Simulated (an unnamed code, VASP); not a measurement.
**One calculation of InGaAs2, two programs**

```
In Ga As
1.0
     4.22500    0.00000    0.00000
     0.00000    4.22500    0.00000
     0.00000    0.00000    5.96215
In Ga As
1 1 2
Direct
  0.00000 0.00000 0.50000
  0.50000 0.50000 0.00000
  0.50000 0.00000 0.76848
  0.00000 0.50000 0.23153
```

The cell comes from a database or a generator and needn't be the stable form of this composition.

Alike in both runs: task single point; functional PBE; k mesh 4 × 4 × 4; occupations gaussian, width 0.1 eV; no spin polarisation.

|  | VASP | unnamed code |
| --- | --- | --- |
| version | VASP 6.6.1 | unnamed code |
| potentials or method | VASP PAW PBE potentials, release 64 (In_d, Ga_d, As) | scalar-relativistic, plane waves, PAW |
| plane-wave cutoff (eV) | 520 | 420 |
| valence electrons in the cell | 36 | 56 |

```tsv
	VASP	unnamed code	unnamed code less VASP
gap on the k mesh at the Fermi level (eV)	none	none	-
pressure (GPa)	0.3	0.2	-0.11
largest component of the traceless stress (GPa)	0.20	0.20	-0.004
rms of the force components (eV/Å)	0.030	0.033	+0.0026
```

Atom by atom the forces differ by 0.003 eV/Å (rms over components). A gap of «none» marks a metal or a gap that the smearing closes. The functional is the same, so the differences come from potentials, cutoffs and numerics. The two sets of potentials don't hold the same shells in valence.

Caveats: the k mesh is coarse (spacing up to 0.37 Å⁻¹), so the values aren't converged.

Cost of the runs:

|  | VASP | unnamed code |
| --- | --- | --- |
| wall time | not given | 0.72 s |
| run on | 1 core | 4 threads |
| processor | AMD EPYC 9R14 (Zen 4) | AMD EPYC 9R45 (Zen 5) |
| launch command | `mpirun -np 1 vasp_std > vasp.out` | `dft run input.yaml --threads 4 --pin off --max-ram 5120MiB --backend cpu --events-out ev --progress --plain --runs-dir out` |

Each run was timed once on a host shared with other jobs, which can slow it. A run may also have computed things that aren't shown. The unnamed code was a development build.
